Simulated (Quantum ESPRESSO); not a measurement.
# TiRh under changes of volume

One of the cells (14.955 Å³/atom); the others are scaled copies at fixed shape and fractional positions:

```
Rh Ti
1.0
     2.98800    0.00000    0.00000
     0.00000    2.98800    0.00000
     0.00000    0.00000    3.35000
Rh Ti
1 1
Direct
  0.00000 0.00000 0.00000
  0.50000 0.50000 0.50000
```

```yaml
Program: Quantum ESPRESSO 7.5
Functional: PBEsol
Potentials_or_basis: GBRV 1.5 PBEsol
Cutoff: 612 eV
Density_cutoff: 4898 eV
k_mesh: 9 × 9 × 8
Occupations: fermi-dirac, width 0.05 eV
Spin: no spin polarisation
```

```csv
volume (Å³/atom),energy over the lowest point (meV/atom),pressure (GPa)
14.057,6.87,6.1
14.356,0.00,1.4
14.656,1.54,-2.9
14.955,10.60,-6.7
15.254,26.38,-10.1
15.553,48.17,-13.1
15.852,?,?
```

Problem. What does the run at 15.852 Å³/atom give?

Solution. Energy over the lowest point 75.33 meV/atom; pressure -15.8 GPa.

Worked out: A Birch-Murnaghan fit of order 3 (a polynomial in V^(-2/3)) to the other rows has its minimum at 14.45 Å³/atom with B0 = V·E''(V) = 210 GPa and B' = 4.4 at fixed shape and positions, which overstates the stiffness. It gives 75.34 meV/atom at 15.852 Å³/atom, against the run's 75.33, and -dE/dV = -15.9 GPa, against -15.8.

Energies are extrapolated to zero smearing.

Time and hardware: 7 timed runs behind this (PBEsol single point; inputs of 2 atoms) took 13 to 17 s of wall time each (median 15 s), on 2 MPI ranks of Intel Xeon Platinum 8488C (Sapphire Rapids). Launch command: `OMP_NUM_THREADS=1 mpirun -n 2 pw.x -nk 2 -in pw.in > pw.out`. The hosts were shared with other jobs.
